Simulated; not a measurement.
# Ce2ZrO6 — quadrupolar parameters

The cell is a Materials Project structure (computed, not necessarily an observed phase), atoms as given.

Space group C2 (No. 5); a = 12.0652, b = 5.3667, c = 7.6124 Å, β = 108.79°.

```
site  Wyckoff  site symmetry       x       y       z
 Ce1       2b              2  0.5000  0.3327  0.5000
 Ce2       2a              2  0.5000  0.3393  0.0000
 Ce3       4c              1  0.6666  0.8307  0.3320
  Zr       4c              1  0.6693  0.8334  0.8372
  O7       4c              1  0.6606  0.0666  0.6009
  O8       4c              1  0.3186  0.0823  0.9313
  O9       4c              1  0.4865  0.6011  0.2511
 O10       4c              1  0.4929  0.0895  0.7567
 O11       4c              1  0.1620  0.0813  0.0904
 O12       4c              1  0.8275  0.0791  0.4208
```

One atom of each set is listed; the run and its k-mesh use a cell of 18 atoms with edges of 6.60, 6.60, 7.61 Å.

Method: Kohn–Sham DFT, PBE, plane waves and PAW, scalar-relativistic, 420 eV cutoff, Γ-centred 5×5×4 k-points, Fermi–Dirac smearing 0.02 eV.

Conventions: |V_zz| ≥ |V_yy| ≥ |V_xx|, η = (V_xx − V_yy)/V_zz, C_Q = eQV_zz/h. ν_Q = 3|C_Q|/[2I(2I − 1)].

Zr-91: I = 5/2, Q = -176.0 mb; ¹⁷O: I = 5/2, Q = -25.58 mb. Quadrupole moments are those of Pyykkö's year-2017 table.

```
site  atoms                          first shell  C_Q (MHz)     η  ν_Q (MHz)
  Zr      2                   8 O at 2.17–2.44 Å      -16.0  0.26       2.40
  O7      2  1 Zr at 2.17 Å, 3 Ce at 2.33–2.43 Å     -0.323  0.38      0.048
  O8      2  2 Zr at 2.18 Å, 2 Ce at 2.47–2.50 Å     -0.528  0.25      0.079
  O9      2  1 Zr at 2.17 Å, 3 Ce at 2.34–2.42 Å     -0.288  0.34      0.043
 O10      2  3 Ce at 2.27–2.37 Å, 1 Zr at 2.44 Å     -0.671  0.65      0.101
 O11      2  2 Ce at 2.26 Å, 2 Zr at 2.34–2.38 Å     -0.902  0.42      0.135
 O12      2  3 Ce at 2.27–2.37 Å, 1 Zr at 2.40 Å     -0.691  0.55      0.104
```

Ce has no stable isotope with a ground-state quadrupole moment in the table, so these sites are left out.

Without spin–orbit coupling the gradients at and beside Ce can be off by some per cent, at some sites by more.

Timing: the run behind this (18 atoms in its input) took 2.4 min on one thread of Arm Neoverse V2. Launch command: `dft run input.yaml --threads 1 --pin off --max-ram 2560MiB --backend cpu --events-out ev --progress --plain --runs-dir out`. The host was shared, and the program was a development build.
